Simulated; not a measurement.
**CuO (Tenorite) under changes of volume**

One of the cells (10.163 Å³/atom); the others are scaled copies at fixed shape and fractional positions:

```xyz
4
Lattice="2.3447 -1.7134 0.0000 2.3447 1.7134 0.0000 -0.8606 0.0000 5.0594" Properties=species:S:1:pos:R:3 pbc="T T T"
Cu    0.7420   -0.8457    2.5297
Cu    1.1723    0.8457    0.0000
O     1.6421    0.2841    3.8133
O     2.0724   -0.2841    1.2836
```

| Property | Result |
| --- | --- |
| Program | unnamed code |
| Functional | PBEsol |
| Potentials or basis | built-in PAW |
| Cutoff | 420 eV (not typed: the program's choice for these potentials) |
| k mesh | 10 × 10 × 5 |
| Occupations | fermi-dirac, width 0.05 eV |
| Spin | no spin polarisation |

```csv
volume (Å³/atom),energy over the lowest point (meV/atom),pressure (GPa),largest force (eV/Å)
9.553,?,?,?
9.756,3.70,5.1,0.842
9.959,0.00,0.9,0.776
10.163,1.19,-2.7,0.757
10.366,6.77,-6.0,0.749
10.569,16.25,-8.9,0.748
10.772,29.19,-11.5,0.751
```

Task: What does the run at 9.553 Å³/atom give?

Result: Energy over the lowest point 12.96 meV/atom; pressure 9.7 GPa; largest force 0.913 eV/Å.

Worked out: A Birch-Murnaghan fit of order 3 (a polynomial in V^(-2/3)) to the other rows has its minimum at 10.01 Å³/atom with B0 = V·E''(V) = 185 GPa and B' = 4.6 at fixed shape and positions, which overstates the stiffness. It gives 12.90 meV/atom at 9.553 Å³/atom, against the run's 12.96, and -dE/dV = 9.6 GPa, against 9.7.

Energies are extrapolated to zero smearing.

Caveats: the run has no spin polarisation; the PAW data sets come from PBE, with cores solved anew for the run's functional, which leaves a small shift of forces and pressure.

Timing: 7 timed runs behind this (PBEsol single point; inputs of 4 atoms) took 12 to 15 s of wall time each (median 13 s), on 2 threads of Intel Xeon at 2.5 GHz (Skylake/Cascade Lake). Launch command: `dft run input.yaml --threads 2 --pin off --max-ram 5632MiB --backend cpu --events-out ev --progress --plain --runs-dir out`. The hosts were shared, so the times are rough. The program was a development build.
